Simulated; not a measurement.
TiAl3:

```
CELL_PARAMETERS angstrom
-1.91111 1.91111 4.28067
1.91111 -1.91111 4.28067
1.91111 1.91111 -4.28067
ATOMIC_POSITIONS crystal
Ti 0.00000 0.00000 0.00000
Al 0.25000 0.75000 0.50000
Al 0.75000 0.25000 0.50000
Al 0.50000 0.50000 0.00000
```

The cell comes from a database or a generator and needn't be the stable form of this composition.

Base run:

```yaml
Program: an electronic-structure code
Functional: PBE
Potentials_or_basis: all-electron LAPW, scalar-relativistic
Cutoff: 196 eV
Density_cutoff: 783 eV
Basis_error_allowed: 0.002 eV/atom
k_mesh: 10 × 10 × 10
Occupations: fermi-dirac, width 0.05 eV
Spin: no spin polarisation
```

Its results: pressure 2.1 GPa.

Q: After a change of settings the same cell gave: pressure 0.2 GPa. Which change was it?
A. functional from PBE to LDA
B. basis error allowed from 0.002 eV/atom to 0.001 eV/atom
C. functional from PBE to r2SCAN

A: C.

Not every run made on this cell is shown here.

Time and hardware: 9 timed runs behind this (inputs of 4 atoms) took 6.3 to 21 s of wall time each (median 18 s), on 2 threads of various AMD EPYC and Arm Neoverse processors. The hosts were shared, and the program was a development build.
